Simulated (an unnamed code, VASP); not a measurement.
# TiTe2, level by level in two programs

```
Te Ti
1.0
     3.77700    0.00000    0.00000
    -1.88850    3.27098    0.00000
     0.00000    0.00000    6.49800
Te Ti
2 1
Direct
  0.33333 0.66667 0.73720
  0.66667 0.33333 0.26280
  0.00000 0.00000 0.00000
```

Single points on this cell with VASP 6.6.1 and the unnamed code. Each row is one pair of runs. Alike in all rows: spin: off.

| level | k mesh | smearing | VASP's potentials, cutoff | unnamed code's potentials, cutoff | gap on the k mesh at the Fermi level (eV), VASP | gap on the k mesh at the Fermi level (eV), the unnamed code | pressure (GPa), VASP | pressure (GPa), the unnamed code | largest component of the traceless stress (GPa), VASP | largest component of the traceless stress (GPa), the unnamed code |
| --- | --- | --- | --- | --- | --- | --- | --- | --- | --- | --- |
| PBE | 8 × 8 × 4 | fermi-dirac, width 0.05 eV | VASP PAW PBE potentials, release 64 (Te, Ti_sv), 520 eV | unnamed-code PAW earlier set, 910 eV | none | none | 0.9 | 0.9 | 0.38 | 0.38 |
| PBE | 8 × 8 × 4 | fermi-dirac, width 0.05 eV | VASP PAW PBE potentials, release 64 (Te, Ti_sv), 520 eV | PseudoDojo stringent (PBE files), 1450 eV | none | none | 0.9 | 0.9 | 0.38 | 0.37 |
| PBE | 8 × 8 × 4 | fermi-dirac, width 0.05 eV | VASP PAW PBE potentials, release 64 (Te, Ti_sv), 520 eV | unnamed-code PAW, 420 eV | none | none | 0.9 | 0.9 | 0.38 | 0.37 |
| LDA | 8 × 8 × 4 | gaussian, width 0.05 eV | VASP PAW LDA potentials, release 64 (Te, Ti), 500 eV | unnamed-code PAW, 420 eV | none | none | -4.5 | -4.1 | 0.15 | 0.12 |
| PBEsol0 | 5 × 5 × 3 | fermi-dirac, width 0.1 eV | VASP PAW PBE potentials, release 64 (Te, Ti_sv), 520 eV | unnamed-code PAW, 420 eV | none | none | -3.0 | -2.7 | 0.28 | 0.16 |
| PBEsol | 8 × 8 × 4 | fermi-dirac, width 0.05 eV | VASP PAW PBE potentials, release 64 (Te, Ti_sv), 520 eV | unnamed-code PAW, 420 eV | none | none | -2.2 | -2.3 | 0.40 | 0.39 |

Pressure (GPa): the two programs differ by at most 0.35; largest component of the traceless stress (GPa): the two programs differ by at most 0.122.

A gap of «none» marks a metal or a gap that the smearing closes.

Caveats: this functional lacks dispersion, which binds the layers, so the pressure and a relaxed spacing across them are unreliable (some rows); the k mesh is coarse (spacing up to 0.38 Å⁻¹), so the values aren't converged, least of all with exact exchange (some rows); the PAW data sets were made with another functional, which shifts forces and pressure a little (VASP); the PAW data sets come from PBE, with cores solved anew for the run's functional, which leaves a small shift of forces and pressure (unnamed code); the thresholds are loose for stress (unnamed code).

The runs don't all hold the same shells in valence.

Wall times: PBEsol single point in the unnamed code, 3.8 s on one thread; PBE single point in the unnamed code (3 runs), 3.5 to 14 s each on 1 to 2 threads; PBEsol0 single point in the unnamed code, 92 s on 2 threads. Between them, the runs used 1 to 2 threads of various Arm Neoverse and Intel Xeon processors. Each time covers all that its run computed. The hosts were shared with other jobs. The unnamed code was a development build.
